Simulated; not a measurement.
Crystal: TiO2 (Anatase).

```
Ti O
1.0
    -1.89210    1.89210    4.75730
     1.89210   -1.89210    4.75730
     1.89210    1.89210   -4.75730
Ti O
2 4
Direct
  0.75000 0.25000 0.50000
  0.00000 0.00000 0.00000
  0.79190 0.79190 0.00000
  0.54190 0.04190 0.50000
  0.95810 0.45810 0.50000
  0.20810 0.20810 0.00000
```

Base run:

* Program: an electronic-structure code
* Functional: r2SCAN
* Potentials or basis: all-electron LAPW, scalar-relativistic
* Cutoff: 384 eV
* Density cutoff: 1536 eV
* Basis error allowed: 0.002 eV/atom
* k mesh: 10 × 10 × 10
* Occupations: fermi-dirac, width 0.05 eV
* Spin: no spin polarisation

Its results: band gap on the k mesh 2.51 eV, indirect (least direct gap 2.85 eV); pressure 0.4 GPa; largest force 0.007 eV/Å.

Question: The run is repeated on the same cell with these changes: functional from r2SCAN to PBEsol. What comes out?

Answer: Band gap on the k mesh 2.08 eV, indirect (least direct gap 2.42 eV); pressure -1.1 GPa; largest force 0.007 eV/Å.

r2SCAN gives the wider gap, since meta-GGAs in the generalised Kohn-Sham scheme recover part of the derivative discontinuity.

Not every run made on this cell is shown here.

Wall times with 6 atoms in the input: PBEsol band structure, 47 s; r2SCAN band structure, 50 s. They ran on 4 threads of Arm Neoverse V1. Each time covers all that its run computed. The hosts were shared, so the times are rough. The program was a development build.
